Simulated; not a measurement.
## Sn: the change of pressure with volume scale

All results are calculated. Periodic Kohn-Sham DFT of a crystal at fixed atoms, scaled to volume_scale times the given cell; pressure positive in compression, energy less spherical unpolarised free atoms, largest_vzz the field gradient of largest size among the nuclei.

The cell before it is scaled or strained (space group I4/mmm, No. 139):
```
CELL_PARAMETERS angstrom
-1.59080 1.59080 2.91570
1.59080 -1.59080 2.91570
1.59080 1.59080 -2.91570
ATOMIC_POSITIONS crystal
Sn 0.00000 0.00000 0.00000
```

Settings of every row: method frozen-core PAW; functional PBE; relativity scalar; k mesh 18x18x18; filling fermi-dirac; smearing width 0.03 eV; wave cutoff 420 eV; paw set soft_2.

Atom start moment: 0 on all atoms.

Limits: field gradient without spin-orbit coupling on heavy atoms; no gap: field gradients move with the k mesh.

| row | volume scale | V (Å³/atom) | pressure (GPa) | largest V_zz (1e21 V/m^2) |
| --- | --- | --- | --- | --- |
| 1 | 0.94 | 27.744 | 1.081 | 8.683 |
| 2 | 0.96 | 28.334 | ? | ? |
| 3 | 0.97 | 28.625 | -0.415 | 8.62 |
| 4 | 0.98 | 28.92 | -0.854 | 8.601 |
| 5 | 0.99 | 29.219 | -1.263 | 8.589 |
| 6 | 1.01 | 29.806 | -2.003 | 8.572 |
| 7 | 1.02 | 30.101 | -2.345 | 8.554 |
| 8 | 1.03 | 30.396 | -2.669 | 8.526 |
| 9 | 1.04 | 30.695 | -2.979 | 8.491 |
| 10 | 1.06 | 31.285 | -3.549 | 8.412 |

Question: what pressure should row 2 give?

Worked fit of pressure. Take u = (V_r/V)^(2/3) − 1 with V_r = 29.806 Å³ an atom, which is twice the finite (Eulerian) strain; such expansions in the strain, on which the Birch-Murnaghan equation of state is built, carry the rest volume and the bulk modulus. The shown rows have u = 0.04895, 0.02732, 0.02032, 0.01335, 0, -0.00654, -0.01298, -0.0194, -0.03177. Least squares give pressure = −2.0048 + 53.087 × u + 165.14 × u² + 778.3 × u³ GPa; a parabola predicts inner rows, each left out in turn, worse (root mean square 0.013 against 0.0021 GPa). The rows lie off it by 0.000, 0.000, -0.003, 0.002, 0.002, 0.000, -0.001, -0.001, 0.001. The pressure vanishes at u = 0.0337, or V = 28.36 Å³ an atom, and there the bulk modulus at fixed shape and fractions is B = −V dP/dV = (2/3)(1 + u) dP/du = 46.1 GPa. Letting shape and atoms relax would as a rule lower it, by much in layered, chain or molecular crystals. The withheld row has u = 0.03434, so the fit gives −2.0048 + 53.087 × (0.03434) + 165.14 × (0.03434)² + 778.3 × (0.03434)³ = 0.044 GPa.

The calculation gave 0.054 GPa. The fit lies 0.010 GPa (19 % of the value, 0.22 % of the column's range) below it; its largest miss of a shown row is 0.003 GPa.

The other values of row 2: largest V_zz 8.641 1e21 V/m^2.

Timing: 10 timed runs behind this took 4.9 to 9 s of wall time each (median 6 s), on one thread of Intel Xeon 6975P-C (Granite Rapids), where recorded. Some hosts were shared with other jobs. The program was a development build.
